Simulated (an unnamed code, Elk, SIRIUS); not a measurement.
# Fitting the PBEsol energy curve of ZrS

```cif
data_structure
_symmetry_space_group_name_H-M 'Fm-3m'
_symmetry_Int_Tables_number 225
_cell_length_a 5.2500
_cell_length_b 5.2500
_cell_length_c 5.2500
_cell_angle_alpha 90.000
_cell_angle_beta 90.000
_cell_angle_gamma 90.000
_cell_volume 144.70
loop_
_atom_site_label
_atom_site_type_symbol
_atom_site_symmetry_multiplicity
_atom_site_Wyckoff_symbol
_atom_site_fract_x
_atom_site_fract_y
_atom_site_fract_z
_atom_site_occupancy
Zr1 Zr 4 a 0.00000 0.00000 0.00000 1
S1 S 4 b 0.50000 0.00000 0.00000 1
```

The cell was scaled at fixed shape and fractions and run with SIRIUS, PseudoDojo 0.4.1 PBEsol standard (scalar relativistic), cutoff 915 eV; PBEsol, k mesh 9 × 9 × 9 on the cell of 2 atoms, fermi-dirac occupations of 0.05 eV, no spin polarisation, no spin-orbit coupling. Energies are those that the program minimises, any entropy of the smearing included. For a metal such a mesh isn't converged to the digits shown.

```tsv
V (Å³/atom)	energy over the lowest row (meV/atom)
17.0026	1.21
17.3644	0.00
17.7261	?
18.0879	17.11
18.4496	34.05
18.8114	55.78
19.1732	81.75
```

Question: Fit the third-order Birch-Murnaghan form, give V0, B0 and B′, and predict the energy left open.

Answer: With y = (V0/V)^(2/3), E = E0 + (9 V0 B0/16) [(y - 1)³ B′ + (y - 1)² (6 - 4y)]. Least squares through the rows shown give V0 = 17.2438 Å³/atom, E0 = -0.39 meV, B0 = 148.3 GPa (1 eV/Å³ = 160.218 GPa) and B′ = 4.53, with a largest miss of 0.03 meV. At V = 17.7261 the form with these constants gives 5.54 meV; the run gave 5.54 meV an atom. Other set-ups at this level, from all their volumes (Å³/atom, GPa): Elk, all-electron APW+lo, large basis: V0 17.238, B0 148.5; the unnamed code, all-electron LAPW, scalar-relativistic: V0 17.232, B0 148.4.

Wall-clock times with 2 atoms in the input: PBEsol equation of state in the unnamed code, 54 s on one thread of Intel Xeon Platinum 8375C (Ice Lake). The hosts were shared, and the unnamed code was a development build.
